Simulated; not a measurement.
ErSb: equation of state with PBEsol

The system is ErSb.

```
Er Sb
1.0
     0.00000    3.05300    3.05300
     3.05300    0.00000    3.05300
     3.05300    3.05300    0.00000
Er Sb
1 1
Direct
  0.00000 0.00000 0.00000
  0.50000 0.50000 0.50000
```

```
Program             : unnamed code
Task                : equation of state
Functional          : PBEsol
Potentials or basis : built-in PAW
Cutoff              : 420 eV
Density cutoff      : 1680 eV
k mesh              : 8 × 8 × 8
Occupations         : fermi-dirac, width 0.05 eV
Spin                : collinear spin, ferromagnetic start
Starting moments    : [3.0, 0.0] μB
```

| Item | Value |
| --- | --- |
| Equilibrium volume | 28.79 Å³/atom |
| Bulk modulus | 53 GPa |
| Pressure derivative of the bulk modulus | 4.1 |

Energy against volume, from the lowest point:
```csv
volume (Å³/atom),energy (meV/atom)
26.749,26.89
27.318,13.38
27.887,4.68
28.456,0.36
29.026,0.00
29.595,3.20
30.164,9.64
```

All runs of the series together: 4.4 min on 2 threads of Arm Neoverse V1, on a shared host.

Caveat: without U or exact exchange the f levels are misplaced, which can close gaps and shift moments and volumes. Zero-point motion and thermal expansion aren't in these numbers.
